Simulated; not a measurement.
## YS under pressure: fit and missing row

YS, Fm-3m, a = 5.526 Å. The structure is a COD entry; whether it is the stable form wasn't checked. The program: r2SCAN, PAW, 500 eV, Γ-centred 14×14×14 mesh on 2 atoms, Gaussian smearing 0.10 eV; no spin polarisation. Cell and atoms are relaxed at each pressure, and no other structure is tried, so the rows at high pressure may lie past a change of phase.

| V (Å³/atom) | P (GPa) |
| --- | --- |
| ? | 90.02 |
| 15.972 | 50.01 |
| 17.738 | 24.99 |
| 19.131 | 12.00 |
| 20.314 | 4.07 |
| 20.889 | 1.00 |
| 21.095 | 0.00 |
| 21.303 | -0.96 |

Take V0 = 21.095 Å³/atom, fit the third-order Birch–Murnaghan form to the other rows, and predict the missing volume.

With the Eulerian strain f = ½[(V0/V)^(2/3) − 1] and y = P/[3f(1 + 2f)^(5/2)], the form is the line y = B0 + 1.5 B0 (B0′ − 4) f. Rows (f, y): 0.10189, 102.9; 0.06125, 101.9; 0.03366, 101.0; 0.01273, 100.1; 0.00328, 100.0; -0.00326, 99.8. Means f = 0.03492, y = 100.95; Σ(Δf)² = 0.008131, ΣΔfΔy = 0.2484; the slope is their ratio. y = 99.88 + 30.55 f GPa, so B0 = 99.9 GPa and B0′ = 4 + 2 × (30.55)/(3 × 99.88) = 4.20. P = 90.02 GPa is met at f = 0.14943 (y = 104.45), so V = V0 (1 + 2f)^(−3/2) = 14.251 Å³/atom. The run gave 14.221 Å³/atom, so the fit is 0.030 Å³/atom too high, 0.42 % of the span of the series, against an rms of 0.002 Å³/atom on the fitted rows. The row lies outside the fitted range. A fourth-order term fitted to the same rows gives P = 90.50 GPa at this row's volume (the line 90.90, the run 90.02), which recovers part of the miss.

The cell has an odd number of electrons and ran without spin polarisation, so a magnetic or disproportionated state may lie lower.

Run times: 8 of the runs behind this (inputs of 2 atoms) took 12 to 38 s of wall time each (median 21 s), on one thread of Arm Neoverse V1 or Arm Neoverse V2. Among them: r2SCAN cell relaxation, 38 s. Launch command: `dft run input.yaml --threads 1 --pin off --max-ram 2560MiB --backend cpu --events-out ev --progress --plain --runs-dir out`. The hosts were shared, so the times are rough. The program was a development build.
